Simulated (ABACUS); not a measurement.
A run of ABACUS 3.10.1:

INPUT

```
INPUT_PARAMETERS
suffix              HgS
calculation         nscf
basis_type          pw
pseudo_dir          ./
symmetry            -1
dft_functional      pz
ecutwfc             40.0
pseudo_rcut         10
nspin               1
nbands              39
ks_solver           dav
smearing_method     fd
smearing_sigma      0.00367493
scf_thr             1e-08
scf_nmax            100
mixing_type         broyden
mixing_beta         0.7
ecutrho             320.0
init_chg            file
pw_diag_thr         1e-07
out_band            1
kpar                4
```

The input STRU:

```
ATOMIC_SPECIES
Hg 200.5920 hg_lda_v1.uspp.F.UPF
S 32.0600 s_lda_v1.4.uspp.F.UPF

LATTICE_CONSTANT
1.8897261246

LATTICE_VECTORS
4.1450000000 0.0000000000 0.0000000000
-2.0725000000 3.5896752987 0.0000000000
0.0000000000 0.0000000000 9.4960000000

ATOMIC_POSITIONS
Direct

Hg
0.0
3
0.2802000000 0.2802000000 0.0000000000 1 1 1
0.0000000000 0.7198000000 0.3333333333 1 1 1
0.7198000000 0.0000000000 0.6666666667 1 1 1

S
0.0
3
0.5111000000 0.5111000000 0.5000000000 1 1 1
0.0000000000 0.4889000000 0.8333333333 1 1 1
0.4889000000 0.0000000000 0.1666666667 1 1 1
```

Contents of KPT:

```
K_POINTS
12
Line
0.00000000 0.00000000 0.00000000 6 // G
0.50000000 0.00000000 0.00000000 6 // M
0.33333333 0.33333333 0.00000000 6 // K
0.00000000 0.00000000 0.00000000 6 // G
0.00000000 0.00000000 0.50000000 6 // A
0.50000000 0.00000000 0.50000000 6 // L
0.33333333 0.33333333 0.50000000 6 // H
0.00000000 0.00000000 0.50000000 1 // A
0.50000000 0.00000000 0.50000000 6 // L
0.50000000 0.00000000 0.00000000 1 // M
0.33333333 0.33333333 0.00000000 6 // K
0.33333333 0.33333333 0.50000000 1 // H
```

Potentials or basis: GBRV ultrasoft 1.5 LDA, plane waves.

Command:

```bash
$ OMP_NUM_THREADS=1 mpirun -np 4 abacus > log
```

Hardware: 4 MPI ranks on Intel(R) Xeon(R) Processor @ 2.50GHz (Skylake/Cascade Lake), on a shared host.

**Question.** How long does it take, and how much memory?

**Answer.** It took 52 s on 4 MPI ranks on Intel(R) Xeon(R) Processor @ 2.50GHz (Skylake/Cascade Lake), on a shared host, peak memory 1.6 GiB a rank. Counts: scf iterations 1, k points 57, bands 39, ranks 4.
